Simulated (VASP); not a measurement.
The system is MoPt.

```
CELL_PARAMETERS angstrom
4.47661 0.00000 0.00000
0.00000 2.73373 0.00000
0.00000 0.00000 4.95840
ATOMIC_POSITIONS crystal
Mo 0.25000 0.00000 0.16175
Mo 0.75000 0.00000 0.83825
Pt 0.25000 0.50000 0.66273
Pt 0.75000 0.50000 0.33727
```

The cell comes from a database or a generator and needn't be the stable form of this composition.

```yaml
Program: VASP 6.6.1
Task: relaxation of cell and atoms
Functional: PBE
Potentials_or_basis: VASP PAW PBE potentials, release 64 (Mo_sv, Pt)
Cutoff: 600 eV
k_mesh: 4 × 6 × 4
Occupations: gaussian, width 0.1 eV
Spin: no spin polarisation
```

At the start: pressure 3.4 GPa; volume 15.17 Å³/atom.

**Question.** Where does the relaxation end?

**Answer.** Over 6 steps the energy falls by 2.8 meV/atom and the volume is 15.35 Å³/atom (+1.2 %); space group Pmma (No. 51, to 0.05 Å).

The path:
| step | energy change (eV) | largest force (eV/Å) | pressure (GPa) | volume (Å³) |
| --- | --- | --- | --- | --- |
| 1 | 0.0000 | 0.0744 | 3.45 | 60.68 |
| 2 | 0.0521 | 0.0444 | -8.78 | 63.59 |
| 3 | -0.0102 | 0.0524 | -0.37 | 61.50 |
| 4 | -0.0102 | 0.0528 | -0.29 | 61.48 |
| 5 | -0.0109 | 0.0126 | 0.21 | 61.37 |
| 6 | -0.0112 | 0.0144 | 0.03 | 61.41 |

Final structure:
```xyz
4
Lattice="4.5036 0.0000 0.0000 0.0000 2.7299 0.0000 0.0000 0.0000 4.9950" Properties=species:S:1:pos:R:3 pbc="T T T"
Mo    1.1259    0.0000    0.8091
Mo    3.3777    0.0000    4.1859
Pt    1.1259    1.3649    3.3129
Pt    3.3777    1.3649    1.6821
```

Caveat: the k mesh is coarse (spacing up to 0.38 Å⁻¹), so the values aren't converged.

Timing: the PBE cell relaxation behind this (4 atoms in its input) needed 2 min on one MPI rank of Intel Xeon 6975P-C (Granite Rapids). Launch command: `mpirun -np 1 vasp_std > vasp.out`. The host was shared with other jobs, which can slow a run.
